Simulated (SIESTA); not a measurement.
TaCo:

```
CELL_PARAMETERS angstrom
3.06840 0.00000 0.00000
0.00000 3.06840 0.00000
0.00000 0.00000 3.06840
ATOMIC_POSITIONS crystal
Ta 0.00000 0.00000 0.00000
Co 0.50000 0.50000 0.50000
```

The cell comes from a database or a generator and needn't be the stable form of this composition.

Base run:

| Quantity | Value |
| --- | --- |
| Program | SIESTA 5.4.2 |
| Functional | PBEsol |
| Potentials or basis | PseudoDojo 0.4 standard (PBEsol files) |
| Basis | DZP (energy shift 0.003 Ry; two zetas on semicore shells) |
| Grid cutoff | 800 Ry |
| Energy shift | 0.003 Ry |
| k mesh | 9 × 9 × 9 |
| Occupations | fermi-dirac, width 0.05 eV |
| Spin | collinear spin, zero start |
| Starting moments | [0.0, 0.0] μB |

Its results: band gap on the k mesh none (metal or under the smearing width); pressure -10.6 GPa; net moment 0.00 μB per cell.

The run is repeated on the same cell with these changes: spin from collinear spin, zero start to collinear spin, ferromagnetic start; moments at the start from [0.0, 0.0] to [0.0, 2.0]. What comes out?

Band gap on the k mesh none (metal or under the smearing width); pressure -6.2 GPa; net moment 1.71 μB per cell; site moments Ta +0.29; Co +1.43 μB.

Caveats: short orbitals over semicore shells can move pressures by several GPa; the basis of atomic orbitals isn't converged, which shifts pressures, moduli and gaps.

Of two timed runs behind this (PBEsol single point; inputs of 2 atoms), the shorter needed 1.8 min of wall time and the longer 3 min, on one thread of Arm Neoverse V2. Launch command of the longer: `siesta < TaCo.fdf > TaCo.out 2>&1`. The hosts were shared, so the times are rough.
